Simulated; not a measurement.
# ZrO2 (Fm-3m): further runs

The runs below take ZrO2 through atomic charges, single point, with LDA+D4, PBEsol+D3(BJ)+ATM.

Program: an electronic-structure code. These are calculated values, not measurements. Logs are shortened: lines on timing, memory, paths and dates and some standing lists are left out, and cuts for length are marked.

## Step 1: The structure

The structure is cubic, space group Fm-3m (No. 225). The conventional cell has a = 5.090 Å, b = 5.090 Å, c = 5.090 Å, α = 90.00°, β = 90.00°, γ = 90.00°. Zr (site symmetry m-3m) has 8 O at 2.20 Å as nearest neighbours. Around O (site symmetry -43m) lie 4 Zr at 2.20 Å.

Measurements of this composition are mostly on another form, of space group No. 14.

## Step 2: Atomic charges, LDA+D4, spin-orbit coupling, no magnetisation

run.py reads:

```python
import json

import numpy as np

import dft as az

calculation = (
    az.Crystal.from_extxyz("ZrO2.xyz")
    .calculation()
    .kpoints(9, 9, 9)
    .functional("lda", dispersion="d4")
    .pseudopotentials(kind="nc_fr", accuracy="stringent", xc_functional="pbe")
    .spin("noncollinear", soc=True)
    .occupations(method="fermi_dirac", width=0.025)
    .density()
    .potential()
    .output_files(volumetric_format="npy")
    .populations(orbitals="intrinsic")
    .electron_localization_function()
    .forces()
    .stress()
    .band_table(publish=True)
)
outcome = calculation.run(threads=2, events_out="events.jsonl")

report = outcome.report
for line in open("events.jsonl"):
    event = json.loads(line)
    if event["event"] == "scf_iter":
        d = event["data"]
        print(f"SCF {d['iter']:3d}  HF = {d['harris_foulkes_ev']:.6f} eV  dr2 = {d['dr2_ev']:.2e} eV")
    elif event["event"] in ("relax_step", "md_step"):
        d = event["data"]
        print(f"{event['event']} {d['step']:3d}  E = {d['lagrangian_ev']:.6f} eV")
np.set_printoptions(precision=5, suppress=True, linewidth=110)
print("converged:", report["converged"], "after", report["n_iterations"], "iterations")
print(f"free energy {report['free_energy_ev']:.6f} eV, Fermi level {report['fermi_energy_ev']:.4f} eV")
for key in ("band_edges_ev", "magnetization_mub", "site_moments_mub", "site_moments_nc_mub", "forces_ev_ang",
                "stress_gpa", "kpoints_frac", "eigenvalues_ev"):
    if report.get(key) is not None:
        print(key, np.array(report[key]), sep="\n")
```

ZrO2.xyz reads:

```xyz
3
Lattice="0.0000000000 2.5450727058 2.5450727058 2.5450727058 0.0000000000 2.5450727058 2.5450727058 2.5450727058 0.0000000000" Properties=species:S:1:pos:R:3 pbc="T T T"
Zr     0.0000000000      0.0000000000      0.0000000000
O      3.8176090587      3.8176090587      3.8176090587
O      1.2725363529      1.2725363529      1.2725363529
```

Potentials or basis: PseudoDojo stringent.

Command:

```bash
$ python run.py
```

Standard output:

```text
DeckWarning: basis.ecutwfc = 1251.723767 eV, auto-derived from the records' recommended cutoffs: set by O (normal level)
DeckWarning: the engine holds no damping parameters fitted to this dispersion correction and functional, so the run takes those fitted to pbe (hamiltonian.dispersion, under Limitations)
PlacementWarning: RAYON_NUM_THREADS=2 ignored (pool sized by the plan → 2); use plan(threads=…)
SCF   1  HF = -2278.863695 eV  dr2 = 6.53e-01 eV
SCF   2  HF = -2278.730580 eV  dr2 = 2.40e-01 eV
SCF   3  HF = -2278.674871 eV  dr2 = 6.59e-02 eV
SCF   4  HF = -2278.659090 eV  dr2 = 4.19e-04 eV
SCF   5  HF = -2278.659129 eV  dr2 = 2.14e-05 eV
SCF   6  HF = -2278.659188 eV  dr2 = 5.46e-07 eV
SCF   7  HF = -2278.659189 eV  dr2 = 7.52e-09 eV
converged: True after 7 iterations
free energy -2278.659189 eV, Fermi level 13.5668 eV
band_edges_ev
[11.91638 15.17275]
magnetization_mub
0.0
site_moments_nc_mub
[[0. 0. 0.]
 [0. 0. 0.]
 [0. 0. 0.]]
forces_ev_ang
[[-0. -0. -0.]
 [-0.  0.  0.]
 [-0.  0.  0.]]
stress_gpa
[[-11.58194   0.        0.     ]
 [ -0.      -11.58194  -0.     ]
 [  0.        0.      -11.58194]]
kpoints_frac
[[ 0.       0.       0.     ]
 [ 0.       0.       0.11111]
 [ 0.       0.       0.22222]
 [ 0.       0.       0.33333]
 [ 0.       0.       0.44444]
 [ 0.       0.11111  0.11111]
 [ 0.       0.11111  0.22222]
[... 25 lines left out ...]
 [ 0.11111  0.44444 -0.44444]
 [ 0.11111  0.44444 -0.33333]
 [ 0.22222  0.44444 -0.33333]]
eigenvalues_ev
[[-35.76828 -35.76828 -14.90756 ...  18.23219  21.36498  21.36498]
 [-35.76249 -35.76249 -14.93886 ...  18.64288  20.92355  20.92355]
 [-35.7478  -35.7478  -15.0222  ...  18.80986  20.74482  20.74482]
 ...
 [-35.70384 -35.70384 -15.25123 ...  18.03485  18.94133  18.94133]
 [-35.70255 -35.70255 -15.24753 ...  18.03061  18.6186   18.6186 ]
 [-35.70321 -35.70321 -15.23932 ...  18.21988  18.42171  18.42171]]
```

populations.tsv:

```text
# site	symbol	l	j	q
# orbitals = intrinsic
# n_electrons = 24.000000
# spilling = 0.000000
# projection_atom_Zr: [Ar 3d10] 4s2 4p6 4d2 5s2
# projection_atom_O: [He] 2s2 2p4
0	Zr	0_4S	0.5	1.957821
0	Zr	0_5S	0.5	0.430279
0	Zr	1_4P	0.5	1.996001
0	Zr	1_4P	1.5	3.991021
0	Zr	2_4D	1.5	0.886767
0	Zr	2_4D	2.5	1.317841
1	O	0_2S	0.5	1.717141
1	O	1_2P	0.5	1.667009
1	O	1_2P	1.5	3.325985
2	O	0_2S	0.5	1.717141
2	O	1_2P	0.5	1.667009
2	O	1_2P	1.5	3.325985
```

rho_z.tsv:

```text
# z_ang	rho[e/angstrom^3]	m_x[e/angstrom^3]	m_y[e/angstrom^3]	m_z[e/angstrom^3]	m_norm[e/angstrom^3]
# format = dft-planar-average/11
# lattice	0.000000000	2.545072706	2.545072706
# lattice	2.545072706	0.000000000	2.545072706
# lattice	2.545072706	2.545072706	0.000000000
# sites	3
# site	40	0.000000000	0.000000000	0.000000000
# site	8	3.817609059	3.817609059	3.817609059
# site	8	1.272536353	1.272536353	1.272536353
0.000000	8.955008e-1	0.000000e0	0.000000e0	0.000000e0	0.000000e0
0.079984	9.010687e-1	0.000000e0	0.000000e0	0.000000e0	0.000000e0
0.159968	9.172974e-1	0.000000e0	0.000000e0	0.000000e0	0.000000e0
0.239952	9.423436e-1	0.000000e0	0.000000e0	0.000000e0	0.000000e0
0.319936	9.722500e-1	0.000000e0	0.000000e0	0.000000e0	0.000000e0
0.399920	1.000775e0	0.000000e0	0.000000e0	0.000000e0	0.000000e0
[... 37 lines left out ...]
3.439309	9.172974e-1	0.000000e0	0.000000e0	0.000000e0	0.000000e0
3.519292	9.010687e-1	0.000000e0	0.000000e0	0.000000e0	0.000000e0
```

Wall time 17 s (2 threads of Arm Neoverse V2, shared host); peak memory 0.67 GiB.

Results:

- Free energy: -2278.6592 eV
- Pressure: -11.6 GPa
- Band gap on the k mesh: 3.26 eV, indirect (least direct gap 3.73 eV)

Caveat: odd divisions of the mesh miss points on the zone boundary, where band edges often lie, so the gap on the mesh can be too wide; the dispersion damping was fitted for another functional or another form of the correction. A k mesh can miss the band edges.

## Step 3: Single point, PBEsol+D3(BJ)+ATM (cell strained at random at fixed volume)

run.py reads:

```python
import json

import ase.io
import numpy as np
from ase.calculators.calculator import CalculationFailed, Calculator
from ase.stress import full_3x3_to_voigt_6_stress
from ase.units import GPa

import dft as az

class DftCalculator(Calculator):
    implemented_properties = ["energy", "free_energy", "forces", "stress", "magmom"]

    def calculate(self, atoms, properties, system_changes):
        super().calculate(atoms, properties, system_changes)
        structure = atoms.copy()
        structure.set_constraint()
        structure.set_momenta(None)
        structure.set_masses(None)
        outcome = (
            az.Crystal.from_ase(structure)
            .calculation()
            .basis(xc_grid=2)
            .kpoints(7, 7, 7)
            .functional("pbesol", dispersion="d3bjatm")
            .pseudopotentials(kind="nc", accuracy="standard")
            .scf(tolerance=2e-10)
            .occupations(method="fermi_dirac", width=0.05)
            .forces()
            .stress()
            .run(threads=2)
        )
        if not outcome.report["converged"]:
            raise CalculationFailed("SCF not converged")
        report = outcome.report
        self.results = {
            "free_energy": report["lagrangian_ev"],
            "energy": report["lagrangian_ev"],
            "forces": np.array(report["forces_ev_ang"]),
            "stress": -GPa * full_3x3_to_voigt_6_stress(report["stress_gpa"]),
            "magmom": report["magnetization_mub"],
        }

np.set_printoptions(precision=5, suppress=True, linewidth=110)
atoms = ase.io.read("ZrO2.cif")
atoms.info.pop("occupancy", None)
atoms.calc = DftCalculator()
print(f"free energy {atoms.get_potential_energy():.6f} eV")
print("forces (eV/A)", atoms.get_forces(), sep="\n")
print("stress (GPa, Voigt, tension positive)", atoms.get_stress() / GPa, sep="\n")
print(f"moment {atoms.get_magnetic_moment():.4f} muB")
```

ZrO2.cif reads:

```cif
data_ZrO2
_cell_length_a 3.63721142
_cell_length_b 3.60299820
_cell_length_c 3.53393873
_cell_angle_alpha 60.33974336
_cell_angle_beta 60.21114442
_cell_angle_gamma 60.35440532
_space_group_name_H-M_alt 'P1'
_space_group_name_Hall 'P 1'
_space_group_IT_number 1
loop_
_space_group_symop_operation_xyz
'x,y,z'
loop_
_atom_site_label
_atom_site_type_symbol
_atom_site_symmetry_multiplicity
_atom_site_Wyckoff_symbol
_atom_site_fract_x
_atom_site_fract_y
_atom_site_fract_z
_atom_site_occupancy
Zr1 Zr 1 a 0.0000000000 0.0000000000 0.0000000000 1
O1 O 1 a 0.7500000000 0.7500000000 0.7500000000 1
O2 O 1 a 0.2500000000 0.2500000000 0.2500000000 1
```

Potentials or basis: PseudoDojo standard.

Command:

```bash
$ python run.py
```

Standard output:

```text
DeckWarning: basis.ecutwfc = 1142.878222 eV, auto-derived from the records' recommended cutoffs: set by O (normal level)
PlacementWarning: RAYON_NUM_THREADS=2 ignored (pool sized by the plan → 2); use plan(threads=…)
free energy -2280.625314 eV
forces (eV/A)
[[ 0.       0.       0.     ]
 [-0.11224 -0.01161  0.17266]
 [ 0.11224  0.01161 -0.17266]]
stress (GPa, Voigt, tension positive)
[ 9.70523  6.96086  4.18624 -2.21538 -2.2167  -0.3038 ]
moment 0.0000 muB
```

engine_input.yaml:

```text
crystal:
  lattice:
    - [3.63721142, 0.0, 0.0]
    - [1.78216409451231, 3.131371451845718, 0.0]
    - [1.7556790150126584, 1.0129690009850338, 2.8948588819978043]
  atoms:
    - { symbol: Zr, position: [0.0, 0.0, 0.0] }
    - { symbol: O, position: [0.75, 0.75, 0.75] }
    - { symbol: O, position: [0.24999999999999997, 0.25000000000000006, 0.25] }
basis:
  xc_grid: 2
kpoints:
  mp_grid:
    grid: [7, 7, 7]
hamiltonian:
  xc: pbesol
  dispersion: d3bjatm
  pseudopotentials:
    kind: nc
    accuracy: standard
scf:
  convergence:
    dr2_threshold: 2.0e-10
  occupations:
    method: fermi_dirac
    width: 0.05
output:
  forces: true
  stress: true
```

Run time: 8.4 s. Hardware: 2 threads of Arm Neoverse V2, shared host; peak memory 0.64 GiB.

What came out:

- Free energy: -2280.6253 eV
- Pressure: -7.0 GPa
- Largest force: 0.206 eV/Å
- Band gap on the k mesh: 3.25 eV

Forces on the atoms (eV/Å):
```
Zr   0.000  0.000  0.000
O   -0.112 -0.012  0.173
O    0.112  0.012 -0.173
```

Stress tensor (GPa, compression positive):
```
-9.71  0.30  2.22
 0.30 -6.96  2.22
 2.22  2.22 -4.19
```

Caveat: odd divisions of the mesh miss points on the zone boundary, where band edges often lie, so the gap on the mesh can be too wide. A k mesh can miss the band edges.
